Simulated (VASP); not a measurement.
# TiNi (Pm-3m) in VASP: single point with PBE

Aim: the single point of TiNi with PBE.

Program: VASP 6.6.1. These are calculated values, not measurements. Logs are shortened: lines on timing, memory, paths and dates and some standing lists are left out, and cuts for length are marked.

**1. The crystal as given**

It takes space group Pm-3m (No. 221, cubic). The conventional cell has a = 2.988 Å, b = 2.988 Å, c = 2.988 Å, α = 90.00°, β = 90.00°, γ = 90.00°. Ni (site symmetry m-3m) is surrounded by 8 Ti at 2.59 Å. Ti (site symmetry m-3m) is surrounded by 8 Ni at 2.59 Å.

The cell comes from a database or a generator and needn't be the stable form of this composition.

**2. Single point, PBE, collinear spin, ferromagnetic start**

The input, run.py:

```python
from ase.calculators.vasp import Vasp
from ase.dft.bandgap import bandgap
from ase.spacegroup import crystal

atoms = crystal(
    ['Ni', 'Ti'],
    basis=[[0.0, 0.0, 0.0], [0.5, 0.5, 0.5]],
    spacegroup=221,
    setting=1,
    cellpar=[2.98806613, 2.98806613, 2.98806613, 90.0, 90.0, 90.0],
    primitive_cell=True,
)
atoms.set_initial_magnetic_moments([1.0, 1.0])
calc = Vasp(
    directory='calc',
    xc='pbe',
    pp='PBE',
    setups='recommended',
    prec='Accurate',
    encut=520,
    ediff=1e-06,
    ismear=0,
    sigma=0.05,
    lreal=False,
    lasph=True,
    nelm=100,
    algo='Fast',
    isif=2,
    lwave=False,
    lcharg=True,
    ispin=2,
    lorbit=11,
    lmaxmix=4,
    lelf=True,
    lvhar=True,
    kpts=[9, 9, 9],
    gamma=True,
    nbands=22,
)
atoms.calc = calc

print('energy (eV):', atoms.get_potential_energy())
print('free energy (eV):', atoms.get_potential_energy(force_consistent=True))
print('forces (eV/A):')
print(atoms.get_forces())
print('stress (eV/A^3, Voigt):', atoms.get_stress())
print('Fermi level (eV):', calc.get_fermi_level())
print('moment (muB):', atoms.get_magnetic_moment())
print('site moments (muB):', atoms.get_magnetic_moments())
gap, top, bottom = bandgap(calc)
print('band gap (eV):', gap, 'from (spin, k, band)', top, 'to', bottom)
```

Potentials or basis: VASP PAW PBE potentials, release 64 (Ni, Ti_sv).

Run with:

```sh
python run.py
```

The log of the run:

```text
energy (eV): -14.00154924
free energy (eV): -14.00396317
forces (eV/A):
[[0. 0. 0.]
 [0. 0. 0.]]
stress (eV/A^3, Voigt): [-0.02142322 -0.02142322 -0.02142322  0.          0.         -0.        ]
Fermi level (eV): 9.64939768
moment (muB): 0.2537967
site moments (muB): [0.102 0.114]
band gap (eV): 0.0 from (spin, k, band) (None, None, None) to (None, None, None)
```

OUTCAR:

```text
ENCUT = 520.000000
   EDIFF = 1.00e-06
   GGA = PE
   PREC = Accurate
   ISIF = 2
   ISMEAR = 0
   ISPIN = 2
   LORBIT = 11
   NELM = 100
   LASPH = .TRUE.
   LREAL = .FALSE.

 ion  position               nearest neighbor table
   1  0.000  0.000  0.000-   2 2.59   2 2.59   2 2.59   2 2.59   2 2.59   2 2.59   2 2.59   2 2.59

   2  0.500  0.500  0.500-   1 2.59   1 2.59   1 2.59   1 2.59   1 2.59   1 2.59   1 2.59   1 2.59

  LATTYP: Found a simple cubic cell.
 ALAT       =     2.9880661300

  Lattice vectors:

 A1 = (   2.9880661300,   0.0000000000,   0.0000000000)
 A2 = (   0.0000000000,   2.9880661300,   0.0000000000)
 A3 = (   0.0000000000,   0.0000000000,   2.9880661300)

Analysis of symmetry for initial positions (statically):
=====================================================================
 Subroutine PRICEL returns:
 Original cell was already a primitive cell.

 Routine SETGRP: Setting up the symmetry group for a
 simple cubic supercell.

 Subroutine GETGRP returns: Found 48 space group operations
 (whereof 48 operations were pure point group operations)
 out of a pool of 48 trial point group operations.

The static configuration has the point symmetry O_h .

Analysis of symmetry for dynamics (positions and initial velocities):
=====================================================================
 Subroutine PRICEL returns:
 Original cell was already a primitive cell.

 Routine SETGRP: Setting up the symmetry group for a
 simple cubic supercell.

 Subroutine GETGRP returns: Found 48 space group operations
 (whereof 48 operations were pure point group operations)
 out of a pool of 48 trial point group operations.

The dynamic configuration has the point symmetry O_h .
[... 167 lines left out ...]
 cond. band min:       9.6501131271   @ k =   0.3333   0.2222   0.0000
 fundamental gap:      0.0062661270
 Fermi energy:         9.6493976787

 spin component 1

 k-point     1 :       0.0000    0.0000    0.0000
  band No.  band energies     occupation
      1     -47.5880      1.00000
      2     -23.6841      1.00000
      3     -23.6841      1.00000
      4     -23.6841      1.00000
      5       1.7744      1.00000
      6       5.6760      1.00000
[... 589 lines left out ...]
     21      26.1414      0.00000
     22      29.3315      0.00000

 [... further k-points ...]

 spin component 2

 k-point     1 :       0.0000    0.0000    0.0000
  band No.  band energies     occupation
      1     -47.4816      1.00000
      2     -23.5775      1.00000
      3     -23.5775      1.00000
      4     -23.5775      1.00000
      5       1.8441      1.00000
      6       5.7969      1.00000
[... 589 lines left out ...]
     21      26.2211      0.00000
     22      29.4181      0.00000

 [... further k-points ...]

------------------------ aborting loop because EDIFF is reached ----------------------------------------

  FORCE on cell =-STRESS in cart. coord.  units (eV):
  Direction    XX          YY          ZZ          XY          YZ          ZX
  --------------------------------------------------------------------------------------
  -------------------------------------------------------------------------------------
  Total        0.5715513      0.5715513      0.5715513      0.0000000      0.0000000     -0.0000000
  in kB       34.3237855     34.3237855     34.3237855      0.0000000      0.0000000     -0.0000000
  external PRESSURE =      34.3237855 kB  Pullay stress =       0.0000000 kB

 VOLUME and BASIS-vectors are now :
 -----------------------------------------------------------------------------
  energy-cutoff  :      520.00
  volume of cell :       26.68
      direct lattice vectors                 reciprocal lattice vectors
     2.988066130  0.000000000  0.000000000     0.334664615  0.000000000  0.000000000
     0.000000000  2.988066130  0.000000000     0.000000000  0.334664615  0.000000000
     0.000000000  0.000000000  2.988066130     0.000000000  0.000000000  0.334664615

 POSITION                                       TOTAL-FORCE (eV/Angst)
 -----------------------------------------------------------------------------------
      0.00000      0.00000      0.00000         0.000000      0.000000      0.000000
      1.49403      1.49403      1.49403         0.000000      0.000000      0.000000
 -----------------------------------------------------------------------------------
    total drift:                                0.000000      0.000000     -0.000000

  FREE ENERGIE OF THE ION-ELECTRON SYSTEM (eV)
  ---------------------------------------------------
  free  energy   TOTEN  =       -14.0039631750 eV

  energy  without entropy=      -13.9991352970  energy(sigma->0) =      -14.00154924

 total charge

# of ion       s       p       d       tot
------------------------------------------
    1        0.581   0.479   8.321   9.381
    2        2.240   6.164   1.860  10.265
--------------------------------------------------
tot          2.821   6.644  10.181  19.645

 magnetization (x)

# of ion       s       p       d       tot
------------------------------------------
    1        0.004   0.014   0.084   0.102
    2        0.003   0.006   0.105   0.114
--------------------------------------------------
tot          0.007   0.020   0.189   0.216
```

INCAR:

```text
ENCUT = 520.000000
SIGMA = 0.050000
EDIFF = 1.00e-06
ALGO = Fast
GGA = PE
PREC = Accurate
ISIF = 2
ISMEAR = 0
ISPIN = 2
LMAXMIX = 4
LORBIT = 11
NBANDS = 22
NELM = 100
LASPH = .TRUE.
LCHARG = .TRUE.
LELF = .TRUE.
LVHAR = .TRUE.
LWAVE = .FALSE.
LREAL = .FALSE.
MAGMOM = 2*1.0000
```

Run time: 79 s. Hardware: 1 thread of AMD EPYC 7R13 (Zen 3), shared host; peak memory 0.14 GiB.

Results:

- Free energy: -14.0040 eV
- Pressure: 3.4 GPa
- Band gap on the k mesh: none (metal or under the smearing width)
- Net moment: 0.25 μB per cell
- Site moments: Ni +0.10; Ti +0.11 μB
- Valence electrons inside the program's atomic spheres: Ni 9.38; Ti 10.27
